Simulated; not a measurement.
Ta5N6: Ta-181 nuclear quadrupole resonance

Cell: a structure deposited in the COD, taken as it stands.

```
Ta N
1.0
     5.17600    0.00000    0.00000
    -2.58800    4.48255    0.00000
     0.00000    0.00000   10.35300
Ta N
10 12
Direct
  0.33333 0.66667 0.00000
  0.66667 0.33333 0.50000
  0.66667 0.33333 0.00000
  0.33333 0.66667 0.50000
  0.32000 0.00000 0.25000
  0.32000 0.32000 0.75000
  0.00000 0.32000 0.25000
  0.68000 0.00000 0.75000
  0.68000 0.68000 0.25000
  0.00000 0.68000 0.75000
  0.34000 0.00000 0.62500
  0.34000 0.34000 0.12500
  0.00000 0.34000 0.62500
  0.66000 0.00000 0.12500
  0.66000 0.66000 0.62500
  0.00000 0.66000 0.12500
  0.00000 0.66000 0.37500
  0.66000 0.66000 0.87500
  0.66000 0.00000 0.37500
  0.00000 0.34000 0.87500
  0.34000 0.34000 0.37500
  0.34000 0.00000 0.87500
```

Atoms are numbered from 1 in the order listed; like atoms form one site, named after its first atom.

Level of theory: DFT, PBE, plane waves and PAW, scalar-relativistic, 420 eV cutoff, Γ-centred 8×8×4 k-points, Fermi–Dirac smearing 0.02 eV.

Ta-181: I = 7/2, Q = 3170 mb (year-2017 value). Static lattice, zero field.

**Question.** Predict the zero-field Ta-181 lines of each site.

**Answer.** For I = 7/2 and η = 0 the lines are |C_Q|/14 times 1, 2 and 3; η shifts the lowest up most.

| site | atoms | V_zz (10²¹ V/m²) | C_Q (MHz) | η | line frequencies (MHz) |
| --- | --- | --- | --- | --- | --- |
| Ta1 | 1, 2, 3, 4 | -2.01 | -154 | 0.00 | 11.0, 22.0, 33.0 |
| Ta5 | 5, 6, 7, 8, 9, 10 | -9.33 | -715 | 0.14 | 54.7, 101.0, 152.9 |

An axis of threefold or higher order runs through Ta1, so V_zz lies along it and η is zero.

At this cell the PBE pressure is 9 GPa, so with PBE the cell would grow if it were relaxed. The largest force is 0.9 eV/Å, so the atoms aren't at the calculated equilibrium and relaxing them would move these values. With no gap above 0.1 eV, as in a metal, the gradients converge slowly in k; expect changes of a tenth or more on a denser mesh. Without spin–orbit coupling the gradients at and beside Ta can be off by some per cent, at some sites by more. With these PAW files V_zz is typically within 2 to 3 % of all-electron values, but misses above 10 % occur on Ta.

Cost: the run behind this (22 atoms in its input) took 6 s of wall time on 4 threads of AMD EPYC 9R45 (Zen 5), with a peak memory of 1.3 GiB. The command was `dft run input.yaml --threads 4 --pin off --max-ram 8192MiB --backend cpu --events-out ev --progress --plain --runs-dir out`. The host was shared, and the program was a development build.
